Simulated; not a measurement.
**Yb, fcc: geometry optimisation**

These are results of DFT, revPBE, plane waves (420 eV) with PAW, scalar-relativistic, not measurements. (PAW data from PBE, frozen cores regenerated.)

k-point mesh 10×10×10, Fermi-Dirac smearing 0.05 eV, starting moments 1.00 μB. Cell and atoms relax.

Starting structure:

```yaml
crystal:
  lattice:
    - [0.0, 2.7431, 2.7431]
    - [2.7431, 0.0, 2.7431]
    - [2.7431, 2.7431, 0.0]
  atoms:
    - { symbol: Yb, position: [0.0, 0.0, 0.0], spin: 1.0 }
hamiltonian:
  xc: revpbe
  pseudopotentials:
    kind: paw
    paw:
      Yb: "pseudopotentials/Yb.paw"
basis:
  ecutwfc: 420
  fft_grid_basis: typed
kpoints:
  mp_grid: { grid: [10, 10, 10], shift: [0, 0, 0] }
magnetization:
  spin_polarized: true
scf:
  occupations: { method: fermi_dirac, width: 0.05 }
relax:
  max_steps: 60
  f_tol: 0.01
  cell: {}
```

The pressure at the start is -1.3 GPa. By how much does the volume change?

From 41.28 to 37.87 Å³ per atom, -8.3 %. The final cell has a = 5.331 Å.

How much energy does the relaxation gain?

14.7 meV per atom.

Which magnetic state does it end in?

non-magnetic.

Semilocal functionals delocalise ytterbium's f shell and shrink the cell.

A run of the revPBE relaxation behind this took 6.8 s of wall time on 4 threads (processor not recorded). The program was a development build.
